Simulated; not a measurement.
**HfZrCN: what symmetry allows forces and stress to be**

```yaml
crystal:
  lattice:
    - [1.63761, 0.94547, 5.36163]
    - [-1.63761, 0.94547, 5.36163]
    - [0.00000, -1.89095, 5.36163]
  atoms:
    - { symbol: Zr, position: [0.50130, 0.50130, 0.50130] }
    - { symbol: Hf, position: [0.99904, 0.99904, 0.99904] }
    - { symbol: C, position: [0.31816, 0.31816, 0.11985] }
    - { symbol: N, position: [0.74760, 0.74760, 0.74760] }
```

Method: DFT PBE, scalar-relativistic, plane waves, PAW.

Settings: cutoff 420 eV, Γ-centred mesh 15×15×15 on the computed 4-atom cell, Gaussian smearing of 0.10 eV; no spin polarisation.

This distorted cell has space group Cm, with 2 operations.

Problem. Without a calculation: in which directions can each atom feel a force?

Solution. A force must be left unchanged by every operation that keeps its atom in place, so it lies in the space that those operations leave fixed. Atoms that the group maps onto each other feel forces of one size.
```json
{"atom": "Zr1", "site symmetry": "m", "operations at the site": "2", "equivalent to atom": "1", "allowed force (Cartesian)": "in the plane normal to (1.00, 0.00, 0.00)"}
{"atom": "Hf2", "site symmetry": "m", "operations at the site": "2", "equivalent to atom": "2", "allowed force (Cartesian)": "in the plane normal to (1.00, 0.00, 0.00)"}
{"atom": "C3", "site symmetry": "m", "operations at the site": "2", "equivalent to atom": "3", "allowed force (Cartesian)": "in the plane normal to (1.00, 0.00, 0.00)"}
{"atom": "N4", "site symmetry": "m", "operations at the site": "2", "equivalent to atom": "4", "allowed force (Cartesian)": "in the plane normal to (1.00, 0.00, 0.00)"}
```

That leaves 8 independent force components of 12, tied by 2 conditions that the forces sum to zero, so 6 remain. A relaxation in this cell that keeps the symmetry moves the atoms in these directions alone.

Problem. And the stress tensor?

Solution. It must be invariant under the point group, which leaves 4 independent components: xz, xy vanish.

Problem. Do the computed values obey this?

Solution. Yes. Forces (eV/Å):
```
Zr1  0.000  2.673 -1.349
Hf2  0.000  1.495  0.968
C3   0.000 -4.716  0.219
N4   0.000  0.548  0.161
```

Stress (GPa, compression positive, xx yy zz yz xz xy): 3.48 5.76 9.26 -4.67 0.00 0.00. The program imposes the same operations on density, forces and stress, so this confirms the analysis and is no independent test of the calculation.

Spin–orbit coupling is left out, which can shift energies with elements as heavy as these. Spin polarisation was left out, and a magnetic state may lie lower.

Cost: the PBE single point behind this (4 atoms in its input) took 1.7 min on one thread (processor not recorded). The program was a development build.
